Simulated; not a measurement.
**ScAs: one candidate structure**

Aim: relax ScAs from this start, structure listed in a database for this formula (Fm-3m, No. 225), and see where it ends.

Computed with an electronic-structure code (DFT PBE, scalar-relativistic, plane waves, PAW, unless a step's input says otherwise).

### Step 1. The structure to begin with

It takes space group Fm-3m (No. 225, cubic). The conventional cell has a = 5.482 Å, b = 5.482 Å, c = 5.482 Å, α = 90.00°, β = 90.00°, γ = 90.00°. Around Sc (site symmetry m-3m) lie 6 As at 2.74 Å. As (site symmetry m-3m) has 6 Sc at 2.74 Å as nearest neighbours.

Structure file:

```cif
data_structure
_symmetry_space_group_name_H-M 'P 1'
_symmetry_Int_Tables_number 1
_cell_length_a 3.8765
_cell_length_b 3.8765
_cell_length_c 3.8765
_cell_angle_alpha 60.000
_cell_angle_beta 60.000
_cell_angle_gamma 60.000
_cell_volume 41.19
loop_
_atom_site_label
_atom_site_type_symbol
_atom_site_fract_x
_atom_site_fract_y
_atom_site_fract_z
_atom_site_occupancy
Sc1 Sc 0.00000 0.00000 0.00000 1
As1 As 0.50000 0.50000 0.50000 1
```

### Step 2. Quick check of gap, pressure and forces

File input.yaml:

```yaml
crystal:
  lattice:
    - [0.0, 2.7411273886, 2.7411273886]
    - [2.7411273886, 0.0, 2.7411273886]
    - [2.7411273886, 2.7411273886, 0.0]
  atoms:
    - { symbol: Sc, position: [0.0, 0.0, 0.0] }
    - { symbol: As, position: [0.5, 0.5, 0.5] }
basis:
  ecutwfc: 420
kpoints:
  mp_grid: { grid: [6, 6, 6] }
hamiltonian:
  xc: pbe
scf:
  occupations: { method: gaussian, width: 0.1 }
  lower_state_search: "off"
output:
  forces: true
  stress: true
  eigenvalues: true
```

On the command line:

```
$ dft run input.yaml --threads 1 --pin off --max-ram 2560MiB --backend cpu --events-out ev --progress --plain --runs-dir out
```

Log (excerpt; [...] marks lines left out):

```text
[...]
SCF converged after 6 iterations
Free energy (F): -6994.703315 eV
[...]
E sigma→0 (E₀):  -6994.701533 eV
Entropy (-TS):   -0.003563 eV (-1.782 meV/atom)
Fermi energy:    10.722519 eV
[...]
--- Forces (eV/Å), atoms counted from 1 ---
  atom   1  Sc    -0.00000000     0.00000000     0.00000000
  atom   2  As     0.00000000    -0.00000000    -0.00000000
[...]
--- Stress (GPa, compression-positive) ---
        0.153887      -0.000000      -0.000000
       -0.000000       0.153887       0.000000
       -0.000000       0.000000       0.153887
  P = ⅓ Tr σ = 0.1539 GPa (1.539 kbar)
--- Band table (eV; the first three rows and the last of 16) ---
  k-point 0: bands = ["-38.6625", "-23.6676", "-23.6676", "-23.6516", "-23.6516", "-23.6516", "-17.2584", "-17.2584", "-17.2584", "-0.6498", "11.8548", "11.8548", "11.8548", "11.9439", "11.9439", "11.9439", "12.3549"]
[...]
```

Run time: 1.1 s. Hardware: 1 thread of Intel Xeon Platinum 8375C at 2.90GHz (Ice Lake), shared host; peak memory 0.35 GiB.

The probe gives pressure 0.2 GPa, largest force 0.00 eV/Å, gap on this mesh none (metal). The gap decides the next run's mesh: 18×18×18 points.

### Step 3. Relaxing cell and atoms

input.yaml, as its differences from that of step 2:

```diff
@@ -11,3 +11,3 @@
 kpoints:
-  mp_grid: { grid: [6, 6, 6] }
+  mp_grid: { grid: [18, 18, 18] }
 hamiltonian:
@@ -16,3 +16,2 @@
   occupations: { method: gaussian, width: 0.1 }
-  lower_state_search: "off"
 output:
@@ -21 +20,6 @@
   eigenvalues: true
+relax:
+  adjacent_minimum: "off"
+  f_tol: 0.01
+  max_steps: 80
+  cell: { stress_tol: 0.05 }
```

On the command line:

```
$ dft run input.yaml --threads 1 --pin off --max-ram 2560MiB --backend cpu --events-out ev --progress --plain --runs-dir out
```

Log (excerpt; [...] marks lines left out):

```text
Warning: RAYON_NUM_THREADS=1 ignored (pool sized by the plan → 1); use --threads N
[...]
Pseudopotentials: kind: paw
Pseudopotential: Sc, paw, valence charge 11, recommended cutoff 420 eV (normal), Sc.paw
Pseudopotential: As, paw, valence charge 15, recommended cutoff 420 eV (normal), As.paw
Functional definition: PBE
[...]
Crystal: 2 atoms, lattice volume = 41.192 Å³
Basis set: ecut = 420 eV, 821 PW (Γ), exchange–correlation on 54×54×54 points (8 copies of the dense FFT grid, shifted against one another)
Bands: 17, of which v1, the nominal top of the filled ones, is band 13 counted from 1 (12 counted from 0)
Symmetry: 48 space group operations
Space group: Fm-3m (ITA 225), of the structure as read, at distance tolerance 3.5e-5 Å
k-points: 195 of 5832
[...]
SCF iter   1: F=—  HF=-6994.708947 eV  |F-HF|=—  |Δ(HF+E_count)|=         —  Δρ=5.92e-4  dr2=9.72e-5  ethr=1.77e-3  ⟨swp⟩=4.8  Hψ=13784  notcnv=0
[...]
  atom   2  As    -0.00000000     0.00000000     0.00000000
[...]
--- Stress (GPa, compression-positive) ---
        0.046940       0.000000      -0.000000
        0.000000       0.046940       0.000000
        0.000000      -0.000000       0.046940
  P = ⅓ Tr σ = 0.0469 GPa (0.469 kbar)
--- Band table (eV; the first three rows and the last of 195) ---
  k-point 0: bands = ["-38.6588", "-23.6805", "-23.6805", "-23.6645", "-23.6645", "-23.6645", "-17.2549", "-17.2549", "-17.2549", "-0.6552", "11.8493", "11.8493", "11.8493", "11.9454", "11.9454", "11.9454", "12.3570"]
[...]
--- Relaxed structure (1 steps of the walk, 1 accepted, 1 SCFs on fresh bases) ---
  F+E_penalty+E_count = -6994.70858654 eV   max|allowed force component| = 3.787e-29 eV/Å   (the final SCF, on the basis selected at the relaxed cell)
  cell:  # Å, volume = 41.1925 Å³
    - [0.0, 2.7411273886, 2.7411273886]
    - [2.7411273886, 0.0, 2.7411273886]
    - [2.7411273886, 2.7411273886, 0.0]
  atoms:
    - { symbol: Sc, position: [0.0, 0.0, 0.0] }
    - { symbol: As, position: [0.5000000000000001, 0.5000000000000001, 0.5000000000000001] }
```

Run time: 14 s. Hardware: 1 thread of Intel Xeon Platinum 8375C at 2.90GHz (Ice Lake), shared host; peak memory 0.49 GiB.

The steps of the relaxation:

| step | E - E(step 1) (eV/cell) | largest force component (eV/Å) | pressure (GPa) | volume (Å³) |
| --- | --- | --- | --- | --- |
| 1 | 0.0000 | 0.0000 | 0.05 | 41.19 |
| 2 | 0.0000 | 0.0000 | 0.05 | 41.19 |

Step 1 is the start. Step 2 repeats the geometry before it on a plane-wave basis chosen anew for that cell, so its energy need not be comparable with the rows above.

Lengths and angles in the start's conventional setting:

|  | before | after | change |
| --- | --- | --- | --- |
| a (Å) | 5.482 | 5.482 | 0.0 % |
| b (Å) | 5.482 | 5.482 | 0.0 % |
| c (Å) | 5.482 | 5.482 | 0.0 % |
| volume (Å³/atom) | 20.60 | 20.60 | 0.0 % |
| shortest distance (Å) | 2.741 | 2.741 | 0.0 % |
| space group (0.01 Å) | Fm-3m | Fm-3m | same |

The run keeps the 48 symmetry operations of the start, so it could not have lowered the symmetry.

### Step 4. Variant: scf.algorithm density_mixing, mixing.algorithm broyden, mixing.beta 0.5, mixing.ndim 8

input.yaml, as its differences from that of step 3:

```diff
@@ -16,6 +16,8 @@
   occupations: { method: gaussian, width: 0.1 }
+  algorithm: density_mixing
+  mixing: { algorithm: broyden, beta: 0.5, ndim: 8 }
 output:
   forces: true
+  eigenvalues: true
   stress: true
-  eigenvalues: true
 relax:
```

On the command line:

```
$ dft run input.yaml --threads 1 --pin off --max-ram 2560MiB --backend cpu --events-out ev --progress --plain --runs-dir out
```

Log (excerpt; [...] marks lines left out):

```text
Warning: RAYON_NUM_THREADS=1 ignored (pool sized by the plan → 1); use --threads N
[...]
[... 4 set-up lines as earlier in the session ...]
[...]
Crystal: 2 atoms, lattice volume = 41.192 Å³
Basis set: ecut = 420 eV, 821 PW (Γ), exchange–correlation on 54×54×54 points (8 copies of the dense FFT grid, shifted against one another)
Bands: 17, of which v1, the nominal top of the filled ones, is band 13 counted from 1 (12 counted from 0)
[... 2 set-up lines as earlier in the session ...]
k-points: 195 of 5832
[...]
SCF iter   1: F=—  HF=-6994.708942 eV  |F-HF|=—  |Δ(HF+E_count)|=         —  Δρ=5.92e-4  dr2=9.72e-5  ethr=1.77e-3  ⟨swp⟩=4.8  Hψ=13784  notcnv=0
[...]
  atom   2  As    -0.00000000    -0.00000000    -0.00000000
[...]
--- Stress (GPa, compression-positive) ---
        0.046946       0.000000       0.000000
        0.000000       0.046946       0.000000
        0.000000      -0.000000       0.046946
  P = ⅓ Tr σ = 0.0469 GPa (0.469 kbar)
--- Band table (eV; the first three rows and the last of 195) ---
  k-point 0: bands = ["-38.6588", "-23.6805", "-23.6805", "-23.6645", "-23.6645", "-23.6645", "-17.2549", "-17.2549", "-17.2549", "-0.6552", "11.8493", "11.8493", "11.8493", "11.9454", "11.9454", "11.9454", "12.3570"]
[...]
--- Relaxed structure (1 steps of the walk, 1 accepted, 1 SCFs on fresh bases) ---
  F+E_penalty+E_count = -6994.70858654 eV   max|allowed force component| = 2.209e-29 eV/Å   (the final SCF, on the basis selected at the relaxed cell)
  cell:  # Å, volume = 41.1925 Å³
    - [0.0, 2.7411273886, 2.7411273886]
    - [2.7411273886, 0.0, 2.7411273886]
    - [2.7411273886, 2.7411273886, 0.0]
  atoms:
    - { symbol: Sc, position: [0.0, 0.0, 0.0] }
    - { symbol: As, position: [0.5000000000000001, 0.5000000000000001, 0.5000000000000001] }
```

Run time: 14 s. Hardware: 1 thread of Intel Xeon Platinum 8375C at 2.90GHz (Ice Lake), shared host; peak memory 0.48 GiB.

| run | ending | energy change | pressure (GPa) | gap (eV) | force (eV/Å) | cycles | time |
| --- | --- | --- | --- | --- | --- | --- | --- |
| step 3 | converged | 0 | 0.0 | 0.00 | 0.00 | - | 14 s |
| variant | converged | 0.0 meV/atom | 0.0 | 0.00 | 0.00 | - | 14 s |

Same state: the changed solver and mixing leaves the energy within 0.5 meV/atom.

### Step 5. Results

Formation energies count from the elements, computed with the same settings in runs not shown here.

```
                          quantity                                                                      value
               cell (conventional)  a = 5.482 Å, b = 5.482 Å, c = 5.482 Å, α = 90.00°, β = 90.00°, γ = 90.00°
                       space group                                                            Fm-3m (No. 225)
                            volume                                                              20.60 Å³/atom
                   gap on the mesh                                                               none (metal)
formation energy from the elements                                                             -1.381 eV/atom
```

What this shows: The space group stayed Fm-3m, and from the first guess the volume stayed at 20.60 Å³/atom. With -1.38 eV/atom it lies under the elements, which doesn't yet make it stable against other compounds of them.
